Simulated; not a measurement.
## Two runs on NbH₂

The cell is COD entry 9009022, as deposited and not checked against the literature; nothing was relaxed.

First run: DFT, PBE, all-electron LAPW, scalar-relativistic.

Command: `dft run input.yaml --threads 1 --pin off --max-ram 3072MiB --backend cpu --events-out ev --progress --plain --runs-dir out` The run took about 23 s on 1 thread of a shared machine.

```yaml
crystal:
  lattice:
    - [0.0, 2.2815, 2.2815]
    - [2.2815, 0.0, 2.2815]
    - [2.2815, 2.2815, 0.0]
  atoms:
    - { symbol: Nb, position: [0.0, 0.0, 0.0] }
    - { symbol: H, position: [0.25, 0.25, 0.25] }
    - { symbol: H, position: [0.75, 0.75, 0.75] }
kpoints:
  mp_grid: { grid: [15, 15, 15] }
  band_path:
    path:
      - [0.0, 0.0, 0.0]
      - [0.5, 0.0, 0.5]
      - [0.625, 0.25, 0.625]
      - [0.375, 0.375, 0.75]
      - [0.0, 0.0, 0.0]
      - [0.5, 0.5, 0.5]
      - [0.5, 0.25, 0.75]
      - [0.5, 0.0, 0.5]
    npoints: 14
scf:
  occupations: { method: fermi_dirac, width: 0.03 }
hamiltonian:
  xc: pbe
  pseudopotentials: { kind: all_electron, lapw: { basis_error: 0.001 } }
output:
  forces: true
  stress: true
  eigenvalues: true
  populations: true
  dos: { projected: true, de: 0.2, e_range: [-14, 8] }
```

Result: converged; pressure -0.41 GPa; 9 SCF iterations.

Spin polarisation is left out, and whether a magnetic state lies lower isn't shown here.

The input is then changed:

```diff
@@ -22,5 +22,5 @@
     npoints: 14
 scf:
-  occupations: { method: fermi_dirac, width: 0.03 }
+  occupations: { method: gaussian, width: 0.3 }
 hamiltonian:
   xc: pbe
@@ -31,4 +31,3 @@
   eigenvalues: true
   populations: true
-  dos: { projected: true, de: 0.2, e_range: [-14, 8] }
```

Question: Predict the outcome of the changed run.

Answer: It converged; energy at zero smearing +0.2 meV/atom from the first run; pressure -0.22 GPa; 9 SCF iterations.
